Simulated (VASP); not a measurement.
# MgF₂ (strained measured structure): one PBE single-point calculation in two programs

```
Mg F
1.0
     4.62202    0.04345    0.00000
     0.04345    4.62202    0.00000
     0.00000    0.00000    3.04611
Mg F
2 4
Direct
  0.00000 0.00000 0.00000
  0.50000 0.50000 0.50000
  0.30289 0.30289 0.00000
  0.19692 0.80308 0.50000
  0.69711 0.69711 0.00000
  0.80308 0.19692 0.50000
```

The two codes use different PAW datasets and cutoffs. VASP's cell holds 32 valence electrons and the unnamed code's 48. The unnamed code's stress includes a Pulay correction; VASP's doesn't.

Cutoffs: 520 eV in VASP, 420 eV in the unnamed code. k meshes: 6×6×8 and 6×6×8.

|  | VASP | unnamed code |
| --- | --- | --- |
| gap between bands v and c | 7.12 eV | 7.16 eV |
| least direct gap | 7.12 eV | 7.16 eV |
| pressure | 4.1 GPa | 5.0 GPa |
| largest force | 0.03 eV/Å | 0.03 eV/Å |

Band v is the last that the valence electrons fill when counted band by band, and c is the next. Levels in eV from the top of v, the unnamed code:

| point | v−1 | v | c | c+1 |
| --- | --- | --- | --- | --- |
| Γ | -0.29 | 0.00 | 7.16 | 12.29 |
| X | -0.38 | -0.37 | 9.56 | 9.57 |
| M | -0.86 | -0.69 | 11.24 | 11.31 |
| Z | -0.95 | -0.76 | 11.85 | 11.95 |
| R | -0.70 | -0.63 | 12.76 | 12.86 |
| A | -0.49 | -0.47 | 13.32 | 13.33 |

VASP:

| point | v−1 | v | c | c+1 |
| --- | --- | --- | --- | --- |
| Γ | -0.29 | 0.00 | 7.12 | 12.24 |
| X | -0.38 | -0.37 | 9.52 | 9.54 |
| M | -0.86 | -0.70 | 11.20 | 11.28 |
| Z | -0.95 | -0.76 | 11.82 | 11.93 |
| R | -0.70 | -0.63 | 12.73 | 12.83 |
| A | -0.49 | -0.47 | 13.27 | 13.30 |

Forces (eV/Å), VASP:

```json
{"atom": "Mg", "Fx": "0.000", "Fy": "0.000", "Fz": "0.000"}
{"atom": "Mg", "Fx": "0.000", "Fy": "0.000", "Fz": "0.000"}
{"atom": "F", "Fx": "-0.020", "Fy": "-0.020", "Fz": "0.000"}
{"atom": "F", "Fx": "0.016", "Fy": "-0.016", "Fz": "0.000"}
{"atom": "F", "Fx": "0.020", "Fy": "0.020", "Fz": "0.000"}
{"atom": "F", "Fx": "-0.016", "Fy": "0.016", "Fz": "0.000"}
```

unnamed code:

```tsv
atom	Fx	Fy	Fz
Mg	0.000	0.000	0.000
Mg	0.000	0.000	0.000
F	-0.022	-0.022	0.000
F	0.016	-0.016	0.000
F	0.022	0.022	0.000
F	-0.016	0.016	0.000
```

Run time: the PBE single point behind this (6 atoms in its input) took 68 s of wall time on one MPI rank of Intel Xeon Platinum 8488C. Launch command: `mpirun -np 1 vasp_std`. The host was shared with other jobs, which can slow a run.
